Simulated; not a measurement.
This input for LaF3 was spoiled on purpose:

```yaml
crystal:
  lattice:
    - [-1.35995771, 1.35995771, 2.33846893]
    - [1.35995771, -1.35995771, 2.33846893]
    - [1.35995771, 1.35995771, -2.33846893]
  atoms:
    - { symbol: La, position: [0.0, 0.0, 0.0] }
    - { symbol: F, position: [0.25, 0.75, 0.5] }
    - { symbol: F, position: [0.75, 0.25, 0.5] }
    - { symbol: F, position: [0.5, 0.5, 0.0] }
basis:
  ecutwfc: 420
  ecutrho_ratio: 4
kpoints:
  mp_grid: { grid: [8, 8, 8] }
hamiltonian:
  xc: pbe
scf:
  occupations: { method: gaussian, width: 0.05 }
  max_iter: 75
output:
  forces: true
  stress: true
magnetization:
  noncollinear: true
  spin_orbit: true
```

Launched as:
```sh
dft run input.yaml --threads 4 --pin off --max-ram 8192MiB --backend cpu --events-out ev --progress --plain --runs-dir out
```

Q: What is wrong with it?

A: A lattice far too small. Against the sound input: crystal.lattice: changed (the cap on iterations is only a precaution).

What the program printed:

```
SCF iter   1: F=—  HF=-8633.691762 eV  |F-HF|=—  |Δ(HF+E_count)|=         —  Δρ=1.92e-1  dr2=4.39e0  dr2_m=0.00e0 (ungated)  |M|=0.00e0 ∫|m|=0.00e0 μB
SCF iter   2: F=—  HF=-8631.912811 eV  |F-HF|=—  |Δ(HF+E_count)|=    1.78e0  Δρ=1.21e-1  dr2=1.22e0  dr2_m=0.00e0 (ungated)  |M|=0.00e0 ∫|m|=0.00e0 μB
SCF iter   3: F=—  HF=-8631.270156 eV  |F-HF|=—  |Δ(HF+E_count)|=   6.43e-1  Δρ=2.49e-2  dr2=5.35e-2  dr2_m=0.00e0 (ungated)  |M|=0.00e0 ∫|m|=0.00e0 μB
SCF iter   4: F=—  HF=-8631.252392 eV  |F-HF|=—  |Δ(HF+E_count)|=   1.78e-2  Δρ=1.07e-2  dr2=6.32e-3  dr2_m=0.00e0 (ungated)  |M|=0.00e0 ∫|m|=0.00e0 μB
SCF iter   5: F=—  HF=-8631.252702 eV  |F-HF|=—  |Δ(HF+E_count)|=   3.10e-4  Δρ=3.25e-3  dr2=1.00e-3  dr2_m=0.00e0 (ungated)  |M|=0.00e0 ∫|m|=0.00e0 μB
SCF iter   6: F=—  HF=-8631.252435 eV  |F-HF|=—  |Δ(HF+E_count)|=   2.68e-4  Δρ=1.11e-3  dr2=1.19e-4  dr2_m=0.00e0 (ungated)  |M|=0.00e0 ∫|m|=0.00e0 μB
SCF iter   7: F=—  HF=-8631.252394 eV  |F-HF|=—  |Δ(HF+E_count)|=   4.05e-5  Δρ=1.74e-4  dr2=1.40e-6  dr2_m=0.00e0 (ungated)  |M|=0.00e0 ∫|m|=0.00e0 μB
SCF iter   8: F=—  HF=-8631.252395 eV  |F-HF|=—  |Δ(HF+E_count)|=   1.00e-6  Δρ=6.85e-5  dr2=3.98e-7  dr2_m=0.00e0 (ungated)  |M|=0.00e0 ∫|m|=0.00e0 μB
SCF iter   9: F=-8631.252395 eV  HF=-8631.252395 eV  |F-HF|=3.04e-9  |Δ(HF+E_count)|=   1.73e-7  Δρ=5.45e-6  dr2=4.22e-9  dr2_m=0.00e0 (ungated)  |M|=0.00e0 ∫|m|=0.00e0 μB
```

```
SCF 1 converged in 9 iterations: F = -8631.252395 eV  dr2 = 4.22e-9
SCF converged after 9 iterations
Magnetization: |M| = 0.0000 μB,  M = (+0.0000, +0.0000, +0.0000) μB
Absolute magnetization: 0.0000 μB (∫|m|)
  site 0: m = (+0.0000, +0.0000, +0.0000) μB, |m| = 0.0000 μB  (R = 0.74 Å)
  site 1: m = (+0.0000, +0.0000, +0.0000) μB, |m| = 0.0000 μB  (R = 0.74 Å)
  site 2: m = (+0.0000, +0.0000, +0.0000) μB, |m| = 0.0000 μB  (R = 0.74 Å)
  site 3: m = (+0.0000, +0.0000, +0.0000) μB, |m| = 0.0000 μB  (R = 0.74 Å)
Free energy (F): -8631.252395 eV
E sigma→0 (E₀):  -8631.252395 eV
Fermi energy:    40.674384 eV
--- Forces (eV/Å), atoms counted from 1 ---
  atom   1  La     0.00000000     0.00000000     0.00000000
  atom   2  F      0.00000000     0.00000000     0.00000000
  atom   3  F      0.00000000     0.00000000     0.00000000
  atom   4  F      0.00000000     0.00000000     0.00000000
--- Stress (GPa, compression-positive) ---
     1400.668790       0.000000       0.000000
        0.000000    1400.668790       0.000000
        0.000000       0.000000    1418.903222
  P = ⅓ Tr σ = 1406.7469 GPa (14067.469 kbar)
```

The run converged all the same; its pressure of 1407 GPa shows the fault against the sound run's. Its energy lies 14204 meV/atom from the sound one. Cost: 2.8 s on 4 threads of Intel(R) Xeon(R) Platinum 8488C (Sapphire Rapids), with other jobs on the host, peak memory 0.53 GiB. The run before the change (PBE with spin–orbit coupling, 420 eV, 8×8×8 mesh) gave:

| run | P (GPa) | gap on the mesh (eV) | cell moment (μB) | largest force component (eV/Å) |
| --- | --- | --- | --- | --- |
| sound | 0.0 | 4.86 | 0.00 (no moment typed) | 0.000 |
| spoiled | 1406.7 | 0.99 | 0.00 (no moment typed) | 0.000 |

The chain of runs began from a cell from COD that may be a prediction, expanded in volume.

Of that run: Semilocal functionals underestimate band gaps, commonly by a third or more.
